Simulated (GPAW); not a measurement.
## CeS in GPAW: convergence with convergence criteria

CeS:

```xyz
2
Lattice="0.0000 2.8890 2.8890 2.8890 0.0000 2.8890 2.8890 2.8890 0.0000" Properties=species:S:1:pos:R:3 pbc="T T T"
Ce    0.0000    0.0000    0.0000
S     2.8890    2.8890    2.8890
```

- Program: GPAW 26.7.0
- Task: convergence study
- Functional: PBE
- Potentials or basis: GPAW PAW data sets (gpaw-data 1.2.1)
- Cutoff: 800 eV
- Basis: pw
- k mesh: 6 × 6 × 6
- Occupations: fermi-dirac, width 0.05 eV
- Spin: collinear spin, ferromagnetic start
- Starting moments: [1.0, 0.0] μB

These are the settings of the first run; the series varies convergence criteria, with any setting tied to it.

Hardware: 1 thread of Arm Neoverse V2, with other jobs on the host.

```tsv
convergence criteria	energy less the tightest run, at zero smearing (meV/atom)	SCF cycles	CPU time (s)	peak memory (GiB)
density=0.001 energy=0.01 eigenstates=0.0001	0.00	10	29	0.22
default	0.00	13	42	0.22
density=1e-05 energy=1e-05	0.00	15	45	0.22
density=1e-05 forces=0.0001	0.00	16	46	0.22
density=1e-06 energy=1e-06 eigenstates=1e-10	0.00	16	50	0.22
```

Against the tightest run, the energy stays within 1 meV/atom from density=0.001 energy=0.01 eigenstates=0.0001 on. The tightest run that finished is the yardstick and may itself not be fully converged.

Caveat, for the tightest run too: one-centre terms of the f shell are cut off; the magnetic or orbital state may not be the lowest. The state reached can hang on the start; a lower one may exist.
